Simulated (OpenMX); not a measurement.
Crystal: TaC.

```
CELL_PARAMETERS angstrom
0.00000 2.22300 2.22300
2.22300 0.00000 2.22300
2.22300 2.22300 0.00000
ATOMIC_POSITIONS crystal
Ta 0.00000 0.00000 0.00000
C 0.50000 0.50000 0.50000
```

```yaml
Program: OpenMX 3.8.5
Task: single point
Functional: PBE
Potentials_or_basis: OpenMX 2013 PBE set, Ta7.0-s3p2d2f1, C6.0-s2p2d1, grid cutoff 350 Ry
k_mesh: 11 × 11 × 11
Occupations: fermi-dirac, width 0.05 eV
Spin: no spin polarisation
```

On this cell: pressure 2.9 GPa; largest force zero by symmetry; band gap on the k mesh none (metal or under the smearing width).

The same run follows on a disturbed copy (atoms moved at random, drawn with an rms of 0.05 Å):

```
Ta C
1.0
     0.00000    2.22300    2.22300
     2.22300    0.00000    2.22300
     2.22300    2.22300    0.00000
Ta C
1 1
Direct
  0.01038 0.98886 0.98331
  0.49476 0.49546 0.50655
```

Task: What changes?

Result: The energy (extrapolated to zero smearing) moves by +17.1 meV/atom; pressure 4.0 GPa; largest force 0.949 eV/Å; band gap on the k mesh none (metal or under the smearing width).

Forces on the atoms (eV/Å):
```
Ta   0.887  0.213 -0.264
C   -0.885 -0.214  0.268
```

Caveats: the basis of atomic orbitals isn't converged, which shifts pressures, moduli and gaps.

Cost: of two timed runs behind this (PBE single point; inputs of 2 atoms), the shorter took 2.4 min of wall time and the longer 2.6 min, on one thread of Arm Neoverse V1. Launch command: `openmx TaC.dat -nt 1 > TaC.std`. The hosts were shared with other jobs.
